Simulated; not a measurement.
Crystal: MgCdTe2.

```
CELL_PARAMETERS angstrom
4.61362 0.00000 0.00000
0.00000 4.61362 0.00000
0.00000 0.00000 6.49047
ATOMIC_POSITIONS crystal
Te 0.49291 0.98470 0.74349
Te 0.99306 0.49480 0.25304
Cd 0.01610 0.00891 0.00890
Mg 0.49801 0.49212 0.50320
```

The cell comes from a database or a generator and needn't be the stable form of this composition.

The cell isn't the ideal one: atoms moved at random, drawn with an rms of 0.05 Å.

Below is the output of the program for this cell. Logs are shortened: lines on timing, memory, paths and dates and some standing lists are left out, and cuts for length are marked.

```text
Warning: RAYON_NUM_THREADS=2 ignored (pool sized by the plan → 2); use --threads N
Engine: dft, aarch64-unknown-linux-gnu
Pseudopotentials: kind: paw
Pseudopotential: Te, paw, valence charge 16, recommended cutoff 420 eV (normal), Te.paw
Pseudopotential: Cd, paw, valence charge 20, recommended cutoff 420 eV (normal), Cd.paw
Pseudopotential: Mg, paw, valence charge 10, recommended cutoff 420 eV (normal), Mg.paw
Functional definition: PBE
  parameter kappa = 0.804
  parameter beta = 0.06672455060314922
  exchange = pbe_x(kappa = kappa, mu = beta*pi^2/3)
  correlation = pbe_c(beta = beta)
Crystal: 4 atoms, lattice volume = 138.153 Å³
Basis set: ecut = 420 eV, 2717 PW (Γ), exchange–correlation on 64×64×90 points (8 copies of the dense FFT grid, shifted against one another)
Bands: 38, of which v1, the nominal top of the filled ones, is band 31 counted from 1 (30 counted from 0)
Symmetry: 1 space group operations
Space group: P1 (ITA 1), of the structure as read, at distance tolerance 5.2e-5 Å
k-points: 76 of 144 (time reversal used)
Non-local potential: Te, projectors of the file, l = 0: 2, l = 1: 2, l = 2: 2, l = 3: 2
Non-local potential: Cd, projectors of the file, l = 0: 3, l = 1: 2, l = 2: 2, l = 3: 1
Non-local potential: Mg, projectors of the file, l = 0: 3, l = 1: 2, l = 2: 1
PAW form: soft (Blöchl's): semilocal exchange-correlation on the pseudo side does not see the compensation charge
PAW one-centre angular grid: Te, 590 points (default); XC on 64 Gauss nodes
PAW one-centre angular grid: Cd, 590 points (default); XC on 64 Gauss nodes
PAW one-centre angular grid: Mg, 110 points (default); XC on 64 Gauss nodes
Initial density: superposition of atomic densities (neutral atoms: chi_scale 0, normalization atom), corrected by the library's trained network
Initial wavefunctions: pseudopotential atomic-orbital guess
[... 11 lines left out ...]
  greatest PAW one-centre occupation: 1.000 electrons in one spin orbital (limit 2), on the Cd atom at site 2 (counted from 0), in its partial waves of l = 0
SCF converged after 7 iterations
Free energy (F): -24140.796478 eV
Harris-Foulkes:  -24140.796478 eV  (|F-HF|=6.08e-8)
Internal energy: -24140.796478 eV  (E = F + TS)
E sigma→0 (E₀):  -24140.796478 eV
Entropy (-TS):   -0.000000 eV (-0.000 meV/atom)
Fermi energy:    6.443103 eV
--- Per-component energies (eV) ---
  E_band       = -1482.449606
  E_kinetic    = 941.448584
  E_local      = -9007.040296  (includes V_loc(G=0)·N_el)
  E_nonlocal   = -490.805063
  E_hartree    = 4435.752561
  E_xc         = -453.982108
  E_vxc        = -466.894758  (∫ρ·V_xc dr)
  E_paw        = -13701.801563  (= ΣΔE_a)
  E_vpaw       = -1330.660913  (= ΣTr[D̂ρ^β])
  E_aug_tail   = -0.000328  (compensation charges beyond the density's cutoff)
  E_ewald      = -5864.368265
  E_smearing   = -0.000000  (= −TS)
  E_closure    = -0.000000  (closes the sum)
  Σ components = -24140.796478   (vs F -24140.796478, Δ=0.00e0)
--- Forces (eV/Å), atoms counted from 1 ---
  atom   1  Te     0.35130358     0.19372325     0.08838903
  atom   2  Te     0.07555343     0.28321142     0.30243475
  atom   3  Cd    -0.31146289    -0.30574664    -0.30611605
  atom   4  Mg    -0.11539622    -0.17118910    -0.08470518
  max |Σ_I F_I| component: 2.56e-6 eV/Å
--- Stress (GPa, compression-positive) ---
        0.378063      -0.066752      -0.691185
       -0.066752       1.580721       0.698722
       -0.691185       0.698722       0.999836
  P = ⅓ Tr σ = 0.9862 GPa (9.862 kbar)
--- Band table (eV; the first three rows and the last of 76) ---
  k-point 0: bands = ["-96.1417", "-69.6893", "-57.2057", "-57.2049", "-57.2031", "-36.4465", "-36.4443", "-36.4407", "-29.9283", "-29.9216", "-29.8970", "-29.8766", "-29.8716", "-29.8240", "-29.8156", "-29.8019", "-29.7839", "-29.7820", "-4.9492", "-4.3217", "-2.2259", "-2.1679", "-2.0811", "-2.0161", "-1.8984", "2.0622", "4.1459", "4.1853", "5.5461", "5.6380", "5.7370", "7.1181", "8.4620", "8.8268", "10.6707", "10.6999", "10.7746"]
  k-point 1: bands = ["-96.1417", "-69.6893", "-57.2057", "-57.2049", "-57.2031", "-36.4465", "-36.4443", "-36.4407", "-29.9283", "-29.9216", "-29.8970", "-29.8766", "-29.8716", "-29.8240", "-29.8156", "-29.8019", "-29.7839", "-29.7820", "-4.8694", "-4.4064", "-2.2268", "-2.1694", "-2.0791", "-2.0161", "-1.9611", "2.4061", "4.3041", "4.3361", "4.7014", "5.3359", "5.4412", "8.0544", "8.7713", "9.0542", "10.1274", "11.1751", "11.2279"]
  k-point 2: bands = ["-96.1417", "-69.6893", "-57.2057", "-57.2049", "-57.2031", "-36.4465", "-36.4443", "-36.4407", "-29.9283", "-29.9216", "-29.8970", "-29.8766", "-29.8716", "-29.8240", "-29.8156", "-29.8019", "-29.7839", "-29.7820", "-4.7308", "-4.5506", "-2.2275", "-2.1709", "-2.0743", "-2.0224", "-2.0160", "3.0061", "3.8047", "4.6256", "4.6305", "4.9094", "5.0532", "8.7995", "9.2947", "9.4224", "9.4549", "12.1063", "12.1727"]
  k-point 75: bands = ["-96.1417", "-69.6893", "-57.2057", "-57.2050", "-57.2031", "-36.4465", "-36.4443", "-36.4408", "-29.9281", "-29.9214", "-29.8972", "-29.8769", "-29.8711", "-29.8239", "-29.8152", "-29.8022", "-29.7842", "-29.7815", "-4.4188", "-4.2663", "-2.1172", "-2.0878", "-2.0356", "-1.8237", "-1.7871", "1.9552", "2.6474", "3.5143", "3.7139", "3.9085", "3.9599", "10.0965", "10.2695", "10.3590", "10.9693", "11.4820", "11.6069"]
```

Problem. Write the input and the command behind it.

Solution. Single point with PBE, no spin polarisation. The files as run (others can give the same):

input.yaml
```yaml
crystal:
  lattice:
    - [4.6136162, 0.0, 0.0]
    - [0.0, 4.6136162, 0.0]
    - [0.0, 0.0, 6.49046643]
  atoms:
    - { symbol: Te, position: [0.492906, -0.015304, 0.743492] }
    - { symbol: Te, position: [-0.006941, 0.494797, 0.253044] }
    - { symbol: Cd, position: [0.016103, 0.008912, 0.008895] }
    - { symbol: Mg, position: [0.498015, 0.492116, 0.503201] }
hamiltonian:
  xc: pbe
  pseudopotentials: { kind: paw }
kpoints:
  mp_grid: { grid: [6, 6, 4] }
scf:
  occupations: { method: fermi_dirac, width: 0.05 }
output:
  forces: true
  stress: true
  eigenvalues: true
```

Potentials or basis: built-in PAW.
Launch:
```console
$ dft run input.yaml --threads 2 --pin off --max-ram 5120MiB --backend cpu --events-out ev --progress --plain --runs-dir out
```

Caveat: spin-orbit coupling is left out, which moves the levels of the heavy elements.

Cost: the PBE single point behind this (4 atoms in its input) took 16 s of wall time on 2 threads of Arm Neoverse V1, with a peak memory of 0.55 GiB. The host was shared, so the time is rough. The program was a development build.
